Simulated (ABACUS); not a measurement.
# SiC (Moissanite 3C) (F-43m) in ABACUS: relaxation of cell and atoms with PBE

Aim: the relaxation of cell and atoms of SiC (Moissanite 3C) with PBE.

All numbers are computed with ABACUS 3.10.1; they aren't measurements. Logs are shortened: lines on timing, memory, paths and dates and some standing lists are left out, and cuts for length are marked.

## 1. The crystal as given

The structure is cubic, space group F-43m (No. 216). Conventional cell: a = 4.358 Å, b = 4.358 Å, c = 4.358 Å, α = 90.00°, β = 90.00°, γ = 90.00°. Around Si (site symmetry -43m) lie 4 C at 1.89 Å. C (site symmetry -43m) is surrounded by 4 Si at 1.89 Å.

## 2. Relaxation of cell and atoms, PBE

The input, run_abacus.py:

```python
"""ABACUS run from a structure file: ASE reads it, the script writes STRU, KPT and INPUT."""
import re
import subprocess
from ase.io import read
from ase.units import Bohr

atoms = read("SiC.xyz")
atoms = atoms[(-atoms.numbers).argsort(kind="stable")]  # ABACUS lists atoms element by element
pseudo = {'Si': 'Si.upf', 'C': 'C.upf'}
orbital = {'Si': 'Si_confined-atom_7au_3s3p2d1f.orb', 'C': 'C_confined-atom_6au_3s3p2d1f.orb'}
magmoms = None
kmesh = [9, 9, 9]
params = {
    'suffix': 'SiC',
    'calculation': 'cell-relax',
    'basis_type': 'lcao',
    'pseudo_dir': './',
    'orbital_dir': './',
    'symmetry': 1,
    'dft_functional': 'pbe',
    'ecutwfc': 100,
    'pseudo_rcut': 10,
    'nspin': 1,
    'nbands': 8,
    'ks_solver': 'scalapack_gvx',
    'smearing_method': 'fd',
    'smearing_sigma': 0.00367493,
    'scf_thr': 1e-07,
    'scf_nmax': 100,
    'mixing_type': 'broyden',
    'mixing_beta': 0.7,
    'cal_force': 1,
    'cal_stress': 1,
    'out_mul': 1,
    'relax_nmax': 60,
    'force_thr_ev': 0.01,
    'relax_method': 'cg',
    'out_stru': 1,
    'stress_thr': 0.2,
}

symbols = atoms.get_chemical_symbols()
elements = list(dict.fromkeys(symbols))
lines = ["ATOMIC_SPECIES"] + [f"{e} {atoms.get_masses()[symbols.index(e)]:.4f} {pseudo[e]}" for e in elements]
if orbital:
    lines += ["", "NUMERICAL_ORBITAL"] + [orbital[e] for e in elements]
lines += ["", "LATTICE_CONSTANT", f"{1 / Bohr:.10f}", "", "LATTICE_VECTORS"]
lines += [" ".join(f"{x:.10f}" for x in v) for v in atoms.cell]
lines += ["", "ATOMIC_POSITIONS", "Direct"]
for e in elements:
    lines += ["", e, "0.0", str(symbols.count(e))]
    for i, p in enumerate(atoms.get_scaled_positions(wrap=False)):
        if symbols[i] == e:
            mag = "" if magmoms is None else " mag " + " ".join(str(x) for x in (magmoms[i] if isinstance(magmoms[i], list) else [magmoms[i]]))
            lines.append(" ".join(f"{x:.10f}" for x in p) + " 1 1 1" + mag)
open("STRU", "w").write("\n".join(lines) + "\n")
open("KPT", "w").write("K_POINTS\n0\nGamma\n%d %d %d 0 0 0\n" % tuple(kmesh))
open("INPUT", "w").write("INPUT_PARAMETERS\n" + "".join(f"{k:<20s}{v}\n" for k, v in params.items()))

done = subprocess.run(['mpirun', '-np', '4', 'abacus'])
if done.returncode:
    raise SystemExit(done.returncode)
log = open("OUT.SiC/running_cell-relax.log").read()
print("final energy (eV):", re.findall(r"FINAL_ETOT_IS (\S+)", log))
```

The input, SiC.xyz:

```xyz
2
Lattice="0.0000000000 2.1790000000 2.1790000000 2.1790000000 0.0000000000 2.1790000000 2.1790000000 2.1790000000 0.0000000000" Properties=species:S:1:pos:R:3 pbc="T T T"
Si     0.0000000000      0.0000000000      0.0000000000
C      3.2685000000      3.2685000000      3.2685000000
```

Potentials or basis: PseudoDojo NC SR 0.4.1 PBE standard, TZDP LCAO (the cutoffs set its grid).

On the command line:

```sh
$ OMP_NUM_THREADS=1 python run_abacus.py > log
```

running log:

```text
ABACUS v3.10.1

               Atomic-orbital Based Ab-initio Computation at UStc

 ------------------------------------------------------------------------------------

 READING GENERAL INFORMATION
                           global_out_dir = OUT.SiC/
                           global_in_card = INPUT
                               pseudo_dir = ./
                              orbital_dir = ./
                                    DSIZE = 4
                                    GSIZE = 1

 READING UNITCELL INFORMATION
                                    ntype = 2
                  lattice constant (Bohr) = 1.88973
              lattice constant (Angstrom) = 1

 READING ATOM TYPE 1
                               atom label = Si
                      L=0, number of zeta = 3
                      L=1, number of zeta = 3
                      L=2, number of zeta = 2
                      L=3, number of zeta = 1
             number of atom for this type = 1

 READING ATOM TYPE 2
                               atom label = C
                      L=0, number of zeta = 3
                      L=1, number of zeta = 3
                      L=2, number of zeta = 2
                      L=3, number of zeta = 1
             number of atom for this type = 1

                        TOTAL ATOM NUMBER = 2
DIRECT COORDINATES
    atom                   x                   y                   z     mag                  vx                  vy                  vz
taud_Si1            0.0000000000        0.0000000000        0.0000000000  0.0000        0.0000000000        0.0000000000        0.0000000000
taud_C1            0.7500000000        0.7500000000        0.7500000000  0.0000        0.0000000000        0.0000000000        0.0000000000

                          Volume (Bohr^3) = 139.636
                             Volume (A^3) = 20.6919

 Lattice vectors: (Cartesian coordinate: in unit of a_0)
                   +0              +2.179              +2.179
               +2.179                  +0              +2.179
               +2.179              +2.179                  +0
 Reciprocal vectors: (Cartesian coordinate: in unit of 2 pi/a_0)
            -0.229463           +0.229463           +0.229463
            +0.229463           -0.229463           +0.229463
            +0.229463           +0.229463           -0.229463
 The esolver type has been set to : ksdft_lcao

                PAO radial cut off (Bohr) = 10

 Read in pseudopotential file is Si.upf
[... 239 lines left out ...]
----------------------------------------------------------
[... 127 lines left out ...]
 Largest gradient in stress is 35.068618 kbar.
 Threshold is 0.200000 kbar.

 Relaxation is not converged yet!
DIRECT COORDINATES
    atom                   x                   y                   z     mag                  vx                  vy                  vz
taud_Si1            0.0000000000        0.0000000000        0.0000000000  0.0000        0.0000000000        0.0000000000        0.0000000000
taud_C1            0.7500000000        0.7500000000        0.7500000000  0.0000        0.0000000000        0.0000000000        0.0000000000

                          Volume (Bohr^3) = 144.433370
                             Volume (A^3) = 21.402792
[... 10 lines left out ...]
 -------------------------------------------
 STEP OF RELAXATION : 2
 -------------------------------------------

[... set-up of the moved cell ...]

 LCAO ALGORITHM --------------- ION=   2  ELEC=   1--------------------------------

 Density error is 0.005723338042
----------------------------------------------------------
     Energy           Rydberg                 eV
----------------------------------------------------------
 E_KohnSham     -20.5366783945       -279.4158441590
 E_Harris       -20.5674862296       -279.8350062588
 E_Fermi        0.7256085766         9.8724111595
----------------------------------------------------------

[... 5 further cycles ...]
 LCAO ALGORITHM --------------- ION=   2  ELEC=   7--------------------------------

 Density error is 0.000000039397
----------------------------------------------------------
     Energy           Rydberg                 eV
----------------------------------------------------------
 E_KohnSham     -20.5367478273       -279.4167888409
 E_KS(sigma->0) -20.5367478272       -279.4167888386
 E_Harris       -20.5367478657       -279.4167893627
 E_band         1.9198373640         26.1207273838
 E_one_elec     5.3119470174         72.2727469110
 E_Hartree      2.3543935338         32.0331673940
 E_xc           -7.5062109764        -102.1272396692
 E_Ewald        -20.6968774018       -281.5954634721
 E_entropy(-TS) -0.0000000003        -0.0000000046
 E_descf        0.0000000000         0.0000000000
 E_exx          0.0000000000         0.0000000000
[... 32 lines left out ...]
 Largest gradient in stress is 36.041698 kbar.
 Threshold is 0.200000 kbar.

 Relaxation is not converged yet!
DIRECT COORDINATES
    atom                   x                   y                   z     mag                  vx                  vy                  vz
taud_Si1            0.0000000000        0.0000000000        0.0000000000  0.0000        0.0000000000        0.0000000000        0.0000000000
taud_C1            0.7500000000        0.7500000000        0.7500000000  0.0000        0.0000000000        0.0000000000        0.0000000000

                          Volume (Bohr^3) = 141.909466
                             Volume (A^3) = 21.028788
[... 10 lines left out ...]
 -------------------------------------------
 STEP OF RELAXATION : 3
 -------------------------------------------

[... set-up of the moved cell ...]

 LCAO ALGORITHM --------------- ION=   3  ELEC=   1--------------------------------

 Density error is 0.008693226185
----------------------------------------------------------
     Energy           Rydberg                 eV
----------------------------------------------------------
 E_KohnSham     -20.5369031208       -279.4189017164
 E_Harris       -20.4907109037       -278.7904243611
 E_Fermi        0.7357004673         10.0097183764
----------------------------------------------------------

[... 5 further cycles ...]
 LCAO ALGORITHM --------------- ION=   3  ELEC=   7--------------------------------

 Density error is 0.000000055002
----------------------------------------------------------
     Energy           Rydberg                 eV
----------------------------------------------------------
 E_KohnSham     -20.5370626600       -279.4210723584
 E_KS(sigma->0) -20.5370626598       -279.4210723558
 E_Harris       -20.5370627599       -279.4210737176
 E_band         2.0211471408         27.4991176115
 E_one_elec     5.4726639850         74.4594134349
 E_Hartree      2.3414631814         31.8572409241
 E_xc           -7.5323326096        -102.4826427216
 E_Ewald        -20.8188572163       -283.2550839905
 E_entropy(-TS) -0.0000000004        -0.0000000052
 E_descf        0.0000000000         0.0000000000
 E_exx          0.0000000000         0.0000000000
[... 92 lines left out ...]
 Largest gradient in stress is 0.122331 kbar.
 Threshold is 0.200000 kbar.

 Relaxation is converged!

 --------------------------------------------
 !FINAL_ETOT_IS -279.4210723583768754 eV
 --------------------------------------------
```

INPUT:

```text
INPUT_PARAMETERS
suffix              SiC
calculation         cell-relax
basis_type          lcao
pseudo_dir          ./
orbital_dir         ./
symmetry            1
dft_functional      pbe
ecutwfc             100
pseudo_rcut         10
nspin               1
nbands              8
ks_solver           scalapack_gvx
smearing_method     fd
smearing_sigma      0.00367493
scf_thr             1e-07
scf_nmax            100
mixing_type         broyden
mixing_beta         0.7
cal_force           1
cal_stress          1
out_mul             1
relax_nmax          60
force_thr_ev        0.01
relax_method        cg
out_stru            1
stress_thr          0.2
```

STRU:

```text
ATOMIC_SPECIES
Si 28.0850 Si.upf
C 12.0110 C.upf

NUMERICAL_ORBITAL
Si_confined-atom_7au_3s3p2d1f.orb
C_confined-atom_6au_3s3p2d1f.orb

LATTICE_CONSTANT
1.8897261258

LATTICE_VECTORS
0.0000000000 2.1790000000 2.1790000000
2.1790000000 0.0000000000 2.1790000000
2.1790000000 2.1790000000 0.0000000000

ATOMIC_POSITIONS
Direct

Si
0.0
1
0.0000000000 0.0000000000 -0.0000000000 1 1 1

C
0.0
1
0.7500000000 0.7500000000 0.7500000000 1 1 1
```

It took 34 s on 4 MPI ranks of Intel Xeon Platinum 8488C (Sapphire Rapids), shared host; peak memory 0.52 GiB.

Results:

- Free energy: -279.4211 eV
- Relaxed volume: 10.51 Å³/atom
- Relaxed cell: a = 3.098 Å, b = 3.098 Å, c = 3.098 Å, α = 60.00°, β = 60.00°, γ = 60.00°
- Space group after relaxing (to 0.05 Å): F-43m (No. 216)
- Energy gained by relaxing: 1.8 meV/atom
- Ionic steps: 3
- Pressure after relaxing: 0.0 GPa
- Mulliken charges: Si +0.34; C -0.34 e

The path:
| step | energy change (eV) | largest force (eV/Å) | pressure (GPa) | volume (Å³) |
| --- | --- | --- | --- | --- |
| 1 | 0.0000 | 0.0000 | 3.51 | 20.69 |
| 2 | 0.0007 | 0.0000 | -3.60 | 21.40 |
| 3 | -0.0036 | 0.0000 | -0.01 | 21.03 |

Final structure:
```yaml
crystal:
  lattice:
    - [0.00000, 2.19076, 2.19076]
    - [2.19076, 0.00000, 2.19076]
    - [2.19076, 2.19076, 0.00000]
  atoms:
    - { symbol: Si, position: [0.00000, 0.00000, 0.00000] }
    - { symbol: C, position: [0.75000, 0.75000, 0.75000] }
```

Caveat: the atomic orbitals were generated for these runs and aren't a published set; Mulliken charges move with the basis; the basis of atomic orbitals isn't converged, which shifts pressures, moduli and gaps. PBE usually gives volumes a little too large and moduli too small.
